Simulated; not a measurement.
## HgTe with oxygen replacing Te — gradients around a point defect

Defect: oxygen replacing Te, neutral cell, 24 atoms; a supercell of HgTe (space group P3_221) built from a Materials Project structure (computed, not necessarily an observed phase), with the ions relaxed around the defect (PBE).

```xyz
24
Lattice="9.3259 0.0000 0.0000 -4.6629 8.0764 0.0000 0.0000 0.0000 10.4080" Properties=species:S:1:pos:R:3 pbc="T T T"
Hg    1.6358    2.8333    0.0000
Hg   -0.6880    6.7913    0.1028
Hg    6.2254    2.7998   -0.1028
Hg    3.9461    6.8348    0.0000
Hg    1.1378    0.1313    6.6878
Hg   -0.9725    4.1044    6.9575
Hg    6.1343    0.0224    6.9728
Hg    3.8000    4.0140    6.9521
Hg   -0.4552    1.0510    3.7202
Hg   -3.0477    5.3236    3.4352
Hg    4.0407    1.2100    3.4505
Hg    1.5762    5.2979    3.4559
O     0.9047    1.5670    5.2040
Te   -1.0930    6.1352    5.1710
Te    5.8597    2.1210    5.2370
Te    3.5057    6.0720    5.2040
Te    2.2574    0.0389    1.7794
Te   -0.0839    3.9955    1.7618
Te    7.1183    0.1427    1.8712
Te    4.5948    4.1090    1.6526
Te   -1.0950    1.9744    8.6286
Te   -3.4355    6.2360    8.5368
Te    3.5021    1.9251    8.6462
Te    1.2611    6.0337    8.7554
```

Atom numbers follow the list; atoms alike are taken as one site, whose name carries the number of the first.

The defect sits at fractional position (0.1940, 0.1940, 0.5000).

All values are calculated (DFT, PBE, plane waves and PAW, scalar-relativistic, 420 eV cutoff, Γ-centred 3×3×2 k-points, Fermi–Dirac smearing 0.01 eV), not measured.

V_zz is the principal component of the electric field gradient with the largest magnitude, η = (V_xx − V_yy)/V_zz and C_Q = eQV_zz/h.

Moments used: Q(17O) = -25.58 mb; Q(201Hg) = 387.0 mb. A dash for C_Q marks nuclei without such a moment.

The last gradient column comes from a run on the pure host: its own cell of 6 atoms at the same lattice, PBE, 8×8×4 k-points, ions relaxed with PBE. Small differences can come from the two k-meshes.

**Question.** What gradients do the nuclei at and around the defect feel?

**Answer.** The run is not spin-polarised.

| site | atoms alike | distance (Å) | V_zz (10²¹ V/m²) | η | C_Q (MHz) | V_zz (η) in the pure host |
| --- | --- | --- | --- | --- | --- | --- |
| O | 1 | 0.00 | -12.56 | 0.77 | 7.77 | Te -33.6 (0.69) |
| Hg5 | 2 | 2.08 | -48.7 | 0.03 | -455 | -38.3 (0.10) |
| Hg6 | 2 | 3.61 | -48.7 | 0.25 | -456 | -38.3 (0.10) |
| Te17 | 2 | 3.99 | -41.0 | 0.40 | – | -33.6 (0.69) |
| Te16 | 1 | 4.12 | -37.8 | 0.51 | – | -33.6 (0.69) |
| Hg8 | 2 | 4.17 | -42.9 | 0.20 | -402 | -38.3 (0.10) |
| Te19 | 2 | 4.78 | -43.1 | 0.61 | – | -33.6 (0.69) |
| Te20 | 2 | 5.72 | -38.0 | 0.60 | – | -33.6 (0.69) |
| Hg2 | 2 | 6.60 | -40.4 | 0.26 | -378 | -38.3 (0.10) |

The nearest sites are listed, then the nearest (where missing) and the farthest of each element, and those where the tensor moves most: 9 of 14 sites, with |V_zz| up to 43.6 on the others.

Against the pure host, among the host's own atoms, the gradient tensor moves most on Hg5 at 2.08 Å, by 15.07 along its most changed direction (V_zz from -38.3 to -48.7); on Hg2, the farthest listed (6.60 Å), it moves by 5.64.

The impurity has 2 Hg at 2.08 Å, angle 114°. It stands 0.6 Å off the host's site.

The defect repeats with the cell of 24 atoms, so it feels its images. Hg2 lies about as near to a second image as to the first, so V_zz and η there (zeros too) aren't those beside a lone defect. The relaxation keeps the site symmetry 2 of the start, so the impurity can move only along its axis; a start off the site could end lower. Spin–orbit coupling is left out, which by the program's warning shifts gradients at and beside heavy atoms such as Hg by some per cent, and by up to a factor of two.

Run times: of two timed runs behind this (inputs of 6 to 24 atoms), the shorter needed 1.9 min of wall time and the longer 7.5 min, on 1 to 4 threads of Arm Neoverse V1 or Arm Neoverse V2. Launch command of the longer: `dft run input.yaml --threads 4 --pin off --max-ram 8192MiB --backend cpu --events-out ev --progress --plain --runs-dir out`. The machines were shared, so the times are rough. The program was a development build.
